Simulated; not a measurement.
Wanted: the native input for a run.

```
Task                : single point
Functional          : PBE
Potentials or basis : built-in PAW
Cutoff              : 420 eV (not typed: the program's choice for these potentials)
k mesh              : 8 × 8 × 8
Occupations         : fermi-dirac, width 0.05 eV
Spin                : no spin polarisation
```

The system is ScBi.

```
Bi Sc
1.0
     0.00000    3.01210    3.01210
     3.01210    0.00000    3.01210
     3.01210    3.01210    0.00000
Bi Sc
1 1
Direct
  0.00000 0.00000 0.00000
  0.50000 0.50000 0.50000
```

The cell comes from a database or a generator and needn't be the stable form of this composition.

These files were run (other wordings do the same):

input.yaml

```yaml
crystal:
  lattice:
    - [0.0, 3.0120973178, 3.0120973178]
    - [3.0120973178, 0.0, 3.0120973178]
    - [3.0120973178, 3.0120973178, 0.0]
  atoms:
    - { symbol: Bi, position: [0.0, 0.0, 0.0] }
    - { symbol: Sc, position: [0.5, 0.5, 0.5] }
hamiltonian:
  xc: pbe
  pseudopotentials: { kind: paw }
kpoints:
  mp_grid: { grid: [8, 8, 8] }
scf:
  occupations: { method: fermi_dirac, width: 0.05 }
output:
  forces: true
  stress: true
  eigenvalues: true
```

Potentials or basis: built-in PAW.

Run with:

```bash
$ dft run input.yaml --threads 2 --pin off --max-ram 5120MiB --backend cpu --events-out ev --progress --plain --runs-dir out
```

Results of the run:

```yaml
Pressure: 0.2 GPa
Band_gap_on_the_k_mesh: none (metal or under the smearing width)
```

Caveat: spin-orbit coupling is left out, which moves the levels of the heavy elements.

Wall time 0.75 s on 2 threads of Arm Neoverse V2, on a shared host, peak memory 0.33 GiB.
